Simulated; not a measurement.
Program: an electronic-structure code.

The input (input.yaml):

```yaml
crystal:
  lattice:
    - [0.0, 3.758, 3.758]
    - [3.758, 0.0, 3.758]
    - [3.758, 3.758, 0.0]
  atoms:
    - { symbol: Mg, position: [-0.0008423, -0.00099521, 0.00320831] }
    - { symbol: O, position: [0.24313559, 0.24295385, 0.27143019] }
    - { symbol: Mg, position: [-0.01579014, -0.01591915, 0.51104503] }
    - { symbol: O, position: [0.24916573, 0.24896352, 0.7506708] }
    - { symbol: Mg, position: [-0.00263282, 0.49787794, 0.00725371] }
    - { symbol: O, position: [0.24765751, 0.74950918, 0.25380855] }
    - { symbol: Mg, position: [-0.0159488, 0.52136154, 0.51099268] }
    - { symbol: O, position: [0.24923504, 0.75143415, 0.75078659] }
    - { symbol: Mg, position: [0.49805014, -0.00285185, 0.00727928] }
    - { symbol: O, position: [0.74968421, 0.24752898, 0.25378172] }
    - { symbol: Mg, position: [0.52164629, -0.01614451, 0.51097043] }
    - { symbol: O, position: [0.75153021, 0.24906218, 0.75083449] }
    - { symbol: Mg, position: [0.49810298, 0.497952, 0.00733245] }
    - { symbol: O, position: [0.7496336, 0.74943992, 0.25372288] }
    - { symbol: Mg, position: [0.49971359, 0.49956284, 0.50153334] }
    - { symbol: O, position: [0.74336748, 0.74315029, 0.77086906] }
    - { symbol: H, position: [0.16745966, 0.1670307, 0.49950639] }
total_charge: 1
basis:
  ecutwfc: 420.0
kpoints:
  mp_grid: { grid: [3, 3, 3] }
hamiltonian:
  xc: pbe
scf:
  occupations: { method: fermi_dirac, width: 0.02 }
  lower_state_search: "off"
  max_iter: 92
neb:
  images: 5
  f_tol: 0.03
  initial_path: linear
  max_iterations: 8
  spring: -5.0
  final_atoms:
    - { symbol: Mg, position: [-0.01114059, 0.01609599, 0.01627058] }
    - { symbol: O, position: [0.24596758, 0.25066155, 0.25086328] }
    - { symbol: Mg, position: [-0.01115224, 0.01607617, 0.47900311] }
    - { symbol: O, position: [0.24598103, 0.25067117, 0.75267979] }
    - { symbol: Mg, position: [-0.01114058, 0.47877705, 0.01627067] }
    - { symbol: O, position: [0.24596755, 0.75251076, 0.25086329] }
    - { symbol: Mg, position: [-0.00178337, 0.50053402, 0.50071848] }
    - { symbol: O, position: [0.2284029, 0.7571343, 0.75733176] }
    - { symbol: Mg, position: [0.49660163, 0.00107409, 0.00125334] }
    - { symbol: O, position: [0.72899077, 0.25693375, 0.25714484] }
    - { symbol: Mg, position: [0.49259949, 0.00297456, 0.50230209] }
    - { symbol: O, position: [0.74891014, 0.24864222, 0.75132494] }
    - { symbol: Mg, position: [0.49258772, 0.5021105, 0.00319444] }
    - { symbol: O, position: [0.74893579, 0.75113451, 0.2487983] }
    - { symbol: Mg, position: [0.49259947, 0.50212702, 0.5023021] }
    - { symbol: O, position: [0.74891019, 0.75112583, 0.75132497] }
    - { symbol: H, position: [0.00048335, -0.16691631, 0.83335201] }
  order_check: true
```

Run as:

```bash
$ dft run input.yaml --threads 2 --pin off --max-ram 5120MiB --backend cpu --events-out ev --progress --plain --runs-dir out
```

**Question.** Does this input run?

**Answer.** The program refused the input.

```
Error: invalid value for `neb.spring`: must be finite and > 0; got -5 eV/Å²
```

The PBE path search behind this (17 atoms in its input) lasted 0.02 s of wall time on 2 threads of Intel Xeon Platinum 8581C (Emerald Rapids). The host was shared, and the program was a development build.
